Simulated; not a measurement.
SrTl:

```
Tl Sr
1.0
     4.03200    0.00000    0.00000
     0.00000    4.03200    0.00000
     0.00000    0.00000    4.03200
Tl Sr
1 1
Direct
  0.50000 0.50000 0.50000
  0.00000 0.00000 0.00000
```

Base run:

```yaml
Program: an electronic-structure code
Functional: revPBE
Potentials_or_basis: built-in PAW
Cutoff: "420 eV (not typed: the program's choice for these potentials)"
k_mesh: 7 × 7 × 7
Occupations: fermi-dirac, width 0.05 eV
Spin: no spin polarisation
```

Its results: band gap on the k mesh none (metal or under the smearing width); pressure 2.6 GPa.

Question: The run is repeated on the same cell with these changes: functional from revPBE to r2SCAN; cutoff from 420 eV (not typed: the program's choice for these potentials) to 500 eV (not typed: the program's choice for these potentials). What comes out?

Answer: Band gap on the k mesh none (metal or under the smearing width); pressure 0.5 GPa.

Caveats: spin-orbit coupling is left out, which moves the levels of the heavy elements; the PAW data sets come from PBE, with cores solved anew for the run's functional, which leaves a small shift of forces and pressure.

Wall time of the runs with 2 atoms in the input: revPBE band structure, 4.8 s; r2SCAN band structure, 5.9 s. They ran on 2 threads of Intel Xeon at 2.7 GHz. Each time covers all that its run computed. The hosts were shared, and the program was a development build.
